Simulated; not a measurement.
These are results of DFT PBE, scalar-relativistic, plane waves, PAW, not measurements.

Cutoff 420 eV; k points 10×10×10 on the computed 4-atom cell (Γ-centred); Gaussian smearing, width 0.10 eV; no spin polarisation.

Structure with the computed forces (eV/Å) in the last three columns:

```xyz
4
Lattice="3.9485 -0.0810 -0.0765 -0.0810 3.9394 0.0441 -0.0769 0.0443 3.9618" Properties=species:S:1:pos:R:3:forces:R:3 pbc="T T T" pressure_GPa=23.08
Tl    0.0432   -0.1212   -0.0090   -0.2850    1.1950   -0.3650
Pd    1.8256    2.0295    0.0704    0.7100   -1.0320   -1.0930
Pd    2.0633    0.0785    1.8681   -1.6570   -1.2270    0.9940
Pd   -0.1415    1.9159    1.9999    1.2330    1.0650    0.4640
```

Stress tensor (GPa, compression positive):

```
24.59  4.14  3.37
 4.14 25.17 -1.85
 3.37 -1.85 19.49
```

Spin–orbit coupling is left out, which can shift energies with elements as heavy as these.

Cost: the PBE single point behind this (4 atoms in its input) needed 2.6 min of wall time on one thread (processor not recorded). Command: `dft run input.yaml --threads 1 --pin off --max-ram 1331MiB --backend cpu --events-out ev --progress --plain --runs-dir out`. The program was a development build.
